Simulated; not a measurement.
MnI2: the effect of functional

Crystal: MnI2.

```
CELL_PARAMETERS angstrom
4.07508 0.00000 0.00000
-2.03754 3.52912 0.00000
0.00000 0.00000 6.68078
ATOMIC_POSITIONS crystal
I 0.66667 0.33333 0.75000
I 0.33333 0.66667 0.25000
Mn 0.00000 0.00000 0.00000
```

The cell isn't the ideal one: volume scaled by 0.94.

Alike in all runs:

* Program: an electronic-structure code
* Task: single point
* Potentials or basis: built-in PAW
* k mesh: 7 × 7 × 4
* Occupations: fermi-dirac, width 0.05 eV
* Spin: collinear spin, ferromagnetic start
* Starting moments: [0.0, 0.0, 4.0] μB

| functional | cutoff | gap on the mesh (eV) | pressure (GPa) | largest force (eV/Å) |
| --- | --- | --- | --- | --- |
| r2SCAN | 500 eV (not typed: the program's choice for these potentials) | ? | ? | ? |
| LDA | 420 eV (not typed: the program's choice for these potentials) | 0.67 | -2.3 | 0.40 |
| PBEsol | 420 eV (not typed: the program's choice for these potentials) | 0.89 | -0.6 | 0.26 |

Q: What does the run with functional r2SCAN give?

A: gap on the mesh 1.91 eV; pressure 1.7 GPa; largest force 0.06 eV/Å.

Caveats: odd divisions of the mesh miss points on the zone boundary, where band edges often lie, so the gap on the mesh can be too wide; spin-orbit coupling is left out, which moves the levels of the heavy elements; the cell's inner coordinates are idealised or old, which leaves forces on the atoms; the PAW data sets come from PBE, with cores solved anew for the run's functional, which leaves a small shift of forces and pressure; the magnetic or orbital state may not be the lowest (some runs); this functional lacks dispersion, which binds the layers, so the pressure and a relaxed spacing across them are unreliable (some runs).

A k mesh can miss the band edges.

Runs at the PBE level aren't shown here.

Wall times with 3 atoms in the input: PBEsol single point, 7.8 s; LDA single point, 8.7 s; r2SCAN single point, 24 s. They ran on 2 threads of Intel Xeon at 2.7 GHz. Launch command: `dft run input.yaml --threads 2 --pin off --max-ram 5632MiB --backend cpu --events-out ev --progress --plain --runs-dir out`. The times give a sense of scale, and aren't a controlled comparison. The hosts were shared, so the times are rough. The program was a development build.
